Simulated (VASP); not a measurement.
# EuS (Fm-3m) in VASP: phonons with LDA+U

Aim: the phonons of EuS with LDA+U.

Everything below comes from runs of VASP 6.6.1. Logs are shortened: lines on timing, memory, paths and dates and some standing lists are left out, and cuts for length are marked.

**1. The cell of the first run**

Symmetry: Fm-3m, No. 225, cubic system. Conventional cell: a = 5.800 Å, b = 5.800 Å, c = 5.800 Å, α = 90.00°, β = 90.00°, γ = 90.00°. Eu (site symmetry m-3m) has 6 S at 2.90 Å within 3.8 Å. Within 3.8 Å of S (site symmetry m-3m) lie 6 Eu at 2.90 Å.

**2. Phonons, LDA+U, collinear spin, ferromagnetic start**

File INCAR:

```
PREC = Accurate
ENCUT = 600
EDIFF = 1E-8
ISMEAR = 0
SIGMA = 0.02
LREAL = F
LASPH = T
NELM = 200
ALGO = Normal
ISIF = 2
LWAVE = F
LCHARG = T
ISPIN = 2
MAGMOM = 7.51 0
LORBIT = 11
LMAXMIX = 6
LDAU = T
LDAUTYPE = 2
LDAUL = 3 -1
LDAUU = 6 0
LDAUJ = 0 0
LDAUPRINT = 1
GGA = CA
IBRION = 6
NFREE = 2
POTIM = 0.015
NSW = 1
GGA_COMPAT = F
```

File KPOINTS:

```
Automatic mesh
0
Gamma
  12 12 12
```

File POSCAR:

```
EuS
1.0
    0.0000000000      2.9002250000      2.9002250000
    2.9002250000      0.0000000000      2.9002250000
    2.9002250000      2.9002250000      0.0000000000
Eu S
1 1
Direct
    0.0000000000      0.0000000000      0.0000000000
    0.5000000000      0.5000000000      0.5000000000
```

Potentials or basis: VASP PAW PBE potentials, release 64 (Eu, S).

The run is started by

```console
cat potpaw_PBE.64/Eu/POTCAR potpaw_PBE.64/S/POTCAR > POTCAR
mpirun -np 1 vasp_std > vasp.out
```

OUTCAR:

```text
PREC = Accurate
   ENCUT = 600
   EDIFF = 1E-8
   ISMEAR = 0
   LREAL = F
   LASPH = T
   NELM = 200
   ISIF = 2
   ISPIN = 2
   LORBIT = 11
   GGA = CA
   IBRION = 6
   NFREE = 2
   POTIM = 0.015
   NSW = 1

 ion  position               nearest neighbor table
   1  0.000  0.000  0.000-   2 2.90   2 2.90   2 2.90   2 2.90   2 2.90   2 2.90
   2  0.500  0.500  0.500-   1 2.90   1 2.90   1 2.90   1 2.90   1 2.90   1 2.90

  LATTYP: Found a face centered cubic cell.
 ALAT       =     5.8004500000

  Lattice vectors:

 A1 = (   0.0000000000,   2.9002250000,   2.9002250000)
 A2 = (   2.9002250000,   0.0000000000,   2.9002250000)
 A3 = (   2.9002250000,   2.9002250000,   0.0000000000)

Analysis of symmetry for initial positions (statically):
=====================================================================
 Subroutine PRICEL returns:
 Original cell was already a primitive cell.

 Routine SETGRP: Setting up the symmetry group for a
 face centered cubic supercell.

 Subroutine GETGRP returns: Found 48 space group operations
 (whereof 48 operations were pure point group operations)
 out of a pool of 48 trial point group operations.

The static configuration has the point symmetry O_h .

Analysis of symmetry for dynamics (positions and initial velocities):
=====================================================================
 Subroutine PRICEL returns:
 Original cell was already a primitive cell.

 Routine SETGRP: Setting up the symmetry group for a
 face centered cubic supercell.

 Subroutine GETGRP returns: Found 48 space group operations
 (whereof 48 operations were pure point group operations)
[... 348 lines left out ...]
  o =  0.9719  v = -0.0000 -1.0000  0.0000  0.0000 -0.0000 -0.0000 -0.0000  0.0000  0.0000  0.0000  0.0000  0.0000  0.0000  0.0000      0.0000  0.0000  0.0000  0.0000  0.0000  0.0000  0.0000  0.0000  0.0000  0.0000  0.0000  0.0000  0.0000  0.0000
  o =  0.9723  v =  0.0008  0.0000 -0.0010 -0.0012 -0.0000 -1.0000 -0.0000  0.0000  0.0000  0.0000  0.0000  0.0000  0.0000  0.0000      0.0000  0.0000  0.0000  0.0000  0.0000  0.0000  0.0000  0.0000  0.0000  0.0000  0.0000  0.0000  0.0000  0.0000
  o =  0.9723  v = -0.6115  0.0000  0.7913 -0.0000 -0.0000 -0.0012 -0.0000  0.0000  0.0000  0.0000  0.0000  0.0000  0.0000  0.0000      0.0000  0.0000  0.0000  0.0000  0.0000  0.0000  0.0000  0.0000  0.0000  0.0000  0.0000  0.0000  0.0000  0.0000
  o =  0.9723  v =  0.0000  0.0000 -0.0000  0.0000 -0.7906  0.0000 -0.6124  0.0000  0.0000  0.0000  0.0000  0.0000  0.0000  0.0000      0.0000  0.0000  0.0000  0.0000  0.0000  0.0000  0.0000  0.0000  0.0000  0.0000  0.0000  0.0000  0.0000  0.0000

--------------------------------------- Ionic step        5  -------------------------------------------

 number of electron      23.0000001 magnetization       7.0000001

 Free energy of the ion-electron system (eV)
  ---------------------------------------------------
  ext. energy  EPLUGINS =         0.00000000
  ---------------------------------------------------
  free energy    TOTEN  =       -19.78741762 eV

  energy without entropy =      -19.78741596  energy(sigma->0) =      -19.78741679

 E-fermi :   3.5892     XC(G=0): -10.3242

 val. band max:        3.5503169402   @ k =   0.0833   0.0833   0.0000
 cond. band min:       3.6230794897   @ k =   0.0000   0.4167   0.4167
 fundamental gap:      0.0727625495
 Fermi energy:         3.5891629704

 spin component 1

 k-point     1 :       0.0000    0.0000    0.0000
  band No.  band energies     occupation
      1     -35.7855      1.00000
      2     -14.7964      1.00000
      3     -14.7962      1.00000
      4     -14.7962      1.00000
      5      -9.1074      1.00000
      6       1.4047      1.00000
[... 1080 lines left out ...]
  FREE ENERGIE OF THE ION-ELECTRON SYSTEM (eV)
  ---------------------------------------------------
  free  energy   TOTEN  =       -19.7874176191 eV

  energy  without entropy=      -19.7874159583  energy(sigma->0) =      -19.78741679

 INTERNAL STRAIN TENSORS FROM DISPLACED ATOMS
 ============================================

 INTERNAL STRAIN TENSOR FOR ION    1 for displacements in x,y,z  (eV/Angst):
          X           Y           Z          XY          YZ          ZX
  --------------------------------------------------------------------------------
  x     0.00000     0.00000     0.00000     0.00000     0.00000     0.00000
  y     0.00000     0.00000     0.00000     0.00000     0.00000     0.00000
  z     0.00000     0.00000     0.00000     0.00000     0.00000     0.00000

 INTERNAL STRAIN TENSOR FOR ION    2 for displacements in x,y,z  (eV/Angst):
          X           Y           Z          XY          YZ          ZX
  --------------------------------------------------------------------------------
  x     0.00000     0.00000     0.00000     0.00000     0.00000     0.00000
  y     0.00000     0.00000     0.00000     0.00000     0.00000     0.00000
  z     0.00000     0.00000     0.00000     0.00000     0.00000     0.00000

 Eigenvectors and eigenvalues of the dynamical matrix
 ----------------------------------------------------

   1 f  =    5.673667 THz    35.648699 2PiTHz  189.253150 cm-1    23.464389 meV
             X         Y         Z           dx          dy          dz
      0.000000  0.000000  0.000000     0.000000    0.000000   -0.417590
      2.900225  2.900225  2.900225     0.000000    0.000000    0.908635
[... 21 lines left out ...]
   6 f/i=    0.001041 THz     0.006544 2PiTHz    0.034739 cm-1     0.004307 meV
             X         Y         Z           dx          dy          dz
      0.000000  0.000000  0.000000    -0.174995    0.244690    0.857393
      2.900225  2.900225  2.900225    -0.080424    0.112454    0.394040

 ELASTIC MODULI CONTR FROM IONIC RELAXATION (kBar)
 Direction    XX          YY          ZZ          XY          YZ          ZX
 --------------------------------------------------------------------------------
 XX           0.0000      0.0000      0.0000      0.0000      0.0000      0.0000
 YY           0.0000      0.0000      0.0000      0.0000      0.0000      0.0000
 ZZ           0.0000      0.0000      0.0000      0.0000      0.0000      0.0000
 XY           0.0000      0.0000      0.0000      0.0000      0.0000      0.0000
 YZ           0.0000      0.0000      0.0000      0.0000      0.0000      0.0000
 ZX           0.0000      0.0000      0.0000      0.0000      0.0000      0.0000
 --------------------------------------------------------------------------------

 total charge

# of ion       s       p       d       f       tot
--------------------------------------------------
    1        2.026   5.732   0.303   6.798  14.859
    2        1.310   2.433   0.000   0.000   3.743
--------------------------------------------------
tot          3.336   8.165   0.303   6.798  18.602

 magnetization (x)

# of ion       s       p       d       f       tot
--------------------------------------------------
    1       -0.010  -0.089   0.054   6.774   6.728
    2       -0.007  -0.054   0.000   0.000  -0.060
--------------------------------------------------
tot         -0.016  -0.143   0.054   6.774   6.668
```

OSZICAR:

```text
N       E                     dE             d eps       ncg     rms          rms(c)
DAV:   1     0.159606837199E+03    0.15961E+03   -0.96019E+03  6790   0.560E+03
DAV:   2     0.136078001731E+02   -0.14600E+03   -0.12778E+03  7096   0.381E+02
DAV:   3    -0.121708349929E+02   -0.25779E+02   -0.25171E+02  8247   0.154E+02
[... 62 lines left out ...]
DAV:   6    -0.197874176684E+02   -0.12087E-05   -0.22443E-05 21711   0.304E-02    0.183E-02
DAV:   7    -0.197874177808E+02   -0.11241E-06   -0.30917E-06 19936   0.932E-03    0.105E-02
DAV:   8    -0.197874176058E+02    0.17498E-06   -0.13490E-06 21587   0.101E-02    0.422E-03
DAV:   9    -0.197874176130E+02   -0.72059E-08   -0.26509E-07 17611   0.255E-03    0.169E-03
DAV:  10    -0.197874176191E+02   -0.60877E-08   -0.94160E-08 19048   0.221E-03
   5 F= -.19787418E+02 E0= -.19787417E+02  d E =-.166079E-05  mag=     7.0000
```

Wall time 28 min (1 thread of Intel Xeon Platinum 8259CL at 2.50GHz (Skylake/Cascade Lake), shared host); peak memory 0.61 GiB.

What came out:

```yaml
Net_moment: 7.00 μB per cell
Site_moments: Eu +6.73; S -0.06 μB
Valence_electrons_inside_the_program's_atomic_spheres: Eu 14.86; S 3.74
Highest_phonon_frequency_at_Γ_LO-TO_splitting_left_out: 189 cm⁻¹
```

Phonon frequencies in cm⁻¹ (negative: imaginary):
| q point | frequencies |
| --- | --- |
| (0.000, 0.000, 0.000) | 0 0 0 189 189 189 |

Eigenvalues of the final occupation matrices:
```
    site  spin  trace                         eigenvalues
site 1 f     1   6.79  0.97 0.97 0.97 0.97 0.97 0.97 0.97
site 1 f     2   0.01  0.00 0.00 0.00 0.00 0.00 0.00 0.00
```

Caveat: spin-orbit coupling is left out, which moves the levels of the heavy elements; a cell with one magnetic atom can't hold antiferromagnetic order, which such compounds often take.
